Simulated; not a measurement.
# Debugging a calculation of NiO2

Intended: NiO2, PBEsol, plane waves and PAW. The input:

```yaml
crystal:
  lattice:
    - [4.60658721, -2.6589402034, 0.0]
    - [4.60658721, 2.6589402034, 0.0]
    - [-3.0373958052, 0.0, 8.5515999373]
  atoms:
    - { symbol: Ni, position: [0.0, 0.0, 0.0] }
    - { symbol: O, position: [0.738, 0.738, 0.231] }
    - { symbol: O, position: [0.262, 0.262, 0.769] }
basis:
  ecutwfc: 420
kpoints:
  mp_grid: { grid: [4, 4, 4] }
hamiltonian:
  xc: pbesol
scf:
  occupations: { method: gaussian, width: 0.1 }
  max_iter: 94
output:
  forces: true
  stress: true
  eigenvalues: true
```

Command:

```bash
dft run input.yaml --threads 1 --pin off --max-ram 2560MiB --backend cpu --events-out ev --progress --plain --runs-dir out
```

Output, shortened (HF is the Harris–Foulkes energy, dr2 the density residual in eV):

```text
Crystal: 3 atoms, lattice volume = 209.491 Å³
Basis set: ecut = 420 eV, 4097 PW (Γ), exchange–correlation on 72×72×128 points (8 copies of the dense FFT grid, shifted against one another)
Bands: 19, of which v1, the nominal top of the filled ones, is band 15 counted from 1 (14 counted from 0)
Symmetry: 4 space group operations
Space group: C2/m (ITA 12), of the structure as read, at distance tolerance 5.9e-5 Å
k-points: 24 of 64
PAW frozen core: Ni, regenerated for the run's functional, and the local potential with it (the file was generated under x = pbe(κ = 0.804, μ = 0.2195), c = pbe(β = 0.0667))
PAW frozen core: O, regenerated for the run's functional, and the local potential with it (the file was generated under x = pbe(κ = 0.804, μ = 0.2195), c = pbe(β = 0.0667))
Initial density: superposition of atomic densities, corrected by the library's trained network
SCF iter   1: HF=-6909.585004 eV  Δρ=8.06e-2  dr2=1.99e1
SCF iter   2: HF=-6909.938067 eV  Δρ=2.07e-1  dr2=1.07e2  recentre
SCF iter   3: HF=-6909.263054 eV  Δρ=7.37e-2  dr2=1.55e1
SCF iter   4: HF=-6908.894658 eV  Δρ=4.97e-2  dr2=5.45e0
   ...
SCF iter  23: HF=-6908.798549 eV  Δρ=2.89e-5  dr2=1.64e-6
SCF iter  24: HF=-6908.798549 eV  Δρ=8.74e-6  dr2=1.25e-7
SCF iter  25: F=-6908.798549 eV  HF=-6908.798549 eV  Δρ=3.40e-6  dr2=7.16e-9
SCF 1 converged in 25 iterations: F = -6908.798549 eV  dr2 = 7.16e-9
SCF converged after 25 iterations
Free energy (F): -6908.798549 eV
E sigma→0 (E₀):  -6908.699292 eV
Entropy (-TS):   -0.198515 eV (-66.172 meV/atom)
Fermi energy:    -4.967205 eV
--- Forces (eV/Å), atoms counted from 1 ---
  atom   1  Ni     0.00000000     0.00000000    -0.00000000
  atom   2  O     -0.02999836    -0.00000000    -0.83099565
  atom   3  O      0.02999836     0.00000000     0.83099565
--- Stress (GPa, compression-positive) ---
       -2.526806      -0.000000      -0.090996
       -0.000000      -2.758776      -0.000000
       -0.090998      -0.000000      -2.544043
  P = ⅓ Tr σ = -2.6099 GPa (-26.099 kbar)
```

Task: The run converged, but its numbers aren't those of the intended crystal and state. Why?

Result: The fault is lattice vectors in bohr read as angstrom. Every length is 1.89 times too long, so the atoms are nearly free. The cure is the vectors in angstrom.

Mended input, as a difference (which also takes the mesh and smearing and iteration limit of the reference run):

```diff
 crystal:
   lattice:
-    - [4.60658721, -2.6589402034, 0.0]
-    - [4.60658721, 2.6589402034, 0.0]
-    - [-3.0373958052, 0.0, 8.5515999373]
+    - [2.4377, -1.40705, 0.0]
+    - [2.4377, 1.40705, 0.0]
+    - [-1.60732, 0.0, 4.52531]
 kpoints:
-  mp_grid: { grid: [4, 4, 4] }
+  mp_grid: { grid: [12, 12, 6] }
 scf:
-  occupations: { method: gaussian, width: 0.1 }
-  max_iter: 94
+  occupations: { method: gaussian, width: 0.02 }
```

Result of the mended run: a largest force of 2.117 eV/Å, a gap on the mesh of 0.68 eV. The faulty run's energy lay 4.95 eV per atom higher.

The mended run took 11 s on 1 thread of Oxide Virtual Turin-like Processor (Zen 5), with other jobs on the host, peak memory 0.45 GiB.